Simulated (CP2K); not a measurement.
# ZnCdSeS under changes of volume

One of the cells (24.940 Å³/atom); the others are scaled copies at fixed shape and fractional positions:

```xyz
4
Lattice="4.1075 0.0000 0.0000 -2.0538 3.5572 0.0000 0.0000 0.0000 6.8276" Properties=species:S:1:pos:R:3 pbc="T T T"
Cd    0.0000    0.0000    3.5297
Se    0.0000    2.3715    2.4140
Zn    0.0000    2.3715    6.7560
S     0.0000    0.0000    6.0900
```

The cell comes from a database or a generator and needn't be the stable form of this composition.

```yaml
Program: CP2K 2026.2
Functional: PBE
Potentials_or_basis: POTENTIAL_UZH Cd GTH-PBE-q12, Se GTH-PBE-q6, Zn GTH-PBE-q12, S GTH-PBE-q6; TZVP-MOLOPT-PBE-GTH basis
Density_cutoff: 6123 eV
k_mesh: 8 × 8 × 4
Occupations: fermi-dirac, width 0.05 eV
Spin: no spin polarisation
```

```tsv
volume (Å³/atom)	energy over the lowest point (meV/atom)	pressure (GPa)	gap on the mesh (eV)
23.444	17.27	3.9	0.72
23.943	7.38	2.5	0.66
24.442	?	?	?
24.940	0.00	0.0	0.55
25.439	1.65	-1.0	0.49
25.938	6.37	-2.0	0.44
26.437	13.82	-2.8	0.39
```

Question: What does the run at 24.442 Å³/atom give?

Answer: Energy over the lowest point 1.77 meV/atom; pressure 1.2 GPa; gap on the mesh 0.60 eV.

Worked out: A Birch-Murnaghan fit of order 3 (a polynomial in V^(-2/3)) to the other rows has its minimum at 24.94 Å³/atom with B0 = V·E''(V) = 55 GPa and B' = 4.6 at fixed shape and positions, which overstates the stiffness. It gives 1.77 meV/atom at 24.442 Å³/atom, against the run's 1.77, and -dE/dV = 1.2 GPa, against 1.2. A straight line through the other rows of the gap, of slope -2.76 eV per unit of ln V (its deformation potential), gives 0.60 eV, against the run's 0.60.

Energies are extrapolated to zero smearing.

Caveats: the basis of atomic orbitals isn't converged, which shifts pressures, moduli and gaps.

Spin-orbit coupling on Cd, Se is left out.

Timing: 7 timed runs behind this (PBE single point; inputs of 4 atoms) took 27 to 47 s of wall time each (median 30 s), on 3 MPI ranks of Intel Xeon 6975P-C (Granite Rapids). Launch command: `OMP_NUM_THREADS=1 mpirun -n 3 cp2k.psmp -i zncdses_eos.inp -o zncdses_eos.out`. The hosts were shared, so the times are rough.
